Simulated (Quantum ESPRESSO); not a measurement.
Write the native input for Quantum ESPRESSO 7.5 that does the following.

```
Task                : single point
Functional          : PBE
Potentials or basis : SSSP 1.3 efficiency PBE
Cutoff              : 871 eV
Density cutoff      : 10640 eV
k mesh              : 9 × 6 × 5
Occupations         : fermi-dirac, width 0.05 eV
Spin                : collinear spin, ferromagnetic start
Starting moments    : [4.5, 0.0, 0.0, 0.0] μB
Mixing beta         : 0.3
Most SCF iterations : 120
SCF threshold       : 8e-10 Ry
```

Mg3Fe:

```
CELL_PARAMETERS angstrom
2.93339 0.00000 0.00000
0.00000 4.66957 0.00000
0.00000 0.00000 5.14882
ATOMIC_POSITIONS crystal
Fe 0.00000 0.00000 0.15881
Mg 0.00000 0.50000 0.85784
Mg 0.50000 0.50000 0.32017
Mg 0.50000 0.00000 0.66317
```

The cell comes from a database or a generator and needn't be the stable form of this composition.

These files were run (other wordings do the same):

pw.in

```
&CONTROL
  calculation = 'scf'
  prefix = 'pwscf'
  outdir = './tmp'
  pseudo_dir = './pseudo'
  tprnfor = .true.
  tstress = .true.
  disk_io = 'nowf'
/
&SYSTEM
  ibrav = 0
  nat = 4
  ntyp = 2
  ecutwfc = 64
  ecutrho = 782
  nbnd = 21
  occupations = 'smearing'
  smearing = 'fd'
  degauss = 0.00367493
  nspin = 2
  starting_magnetization(1) = 0.2812
  starting_magnetization(2) = 0
/
&ELECTRONS
  conv_thr = 8d-10
  electron_maxstep = 120
  mixing_beta = 0.3
/
ATOMIC_SPECIES
Fe    55.8450 Fe.pbe-spn-kjpaw_psl.0.2.1.UPF
Mg    24.3050 Mg.pbe-n-kjpaw_psl.0.3.0.UPF
CELL_PARAMETERS angstrom
   2.9333910000    0.0000000000    0.0000000000
   0.0000000000    4.6695680000    0.0000000000
   0.0000000000    0.0000000000    5.1488220000
ATOMIC_POSITIONS crystal
Fe     0.0000000000    0.0000000000    0.1588130000
Mg     0.0000000000    0.5000000000    0.8578410000
Mg     0.5000000000    0.5000000000    0.3201740000
Mg     0.5000000000    0.0000000000    0.6631730000
K_POINTS automatic
9 6 5 0 0 0
```

Potentials or basis: SSSP 1.3 efficiency PBE.

The run is started by

```sh
$ OMP_NUM_THREADS=1 pw.x -in pw.in > pw.out
```

It gave:

```
Pressure                                              : 2.7 GPa
Largest force                                         : 0.168 eV/Å
Band gap on the k mesh                                : none (metal or under the smearing width)
Net moment                                            : 2.31 μB per cell
Absolute moment                                       : 2.90 μB per cell
Site moments                                          : Fe +2.48; Mg +0.00, -0.04, -0.05 μB
Valence electrons inside the program's atomic spheres : Fe 14.82; Mg 0.85, 0.83, 0.81
```

Wall time 5.2 min on 1 thread of Arm Neoverse V1 (shared host), peak memory 0.81 GiB.
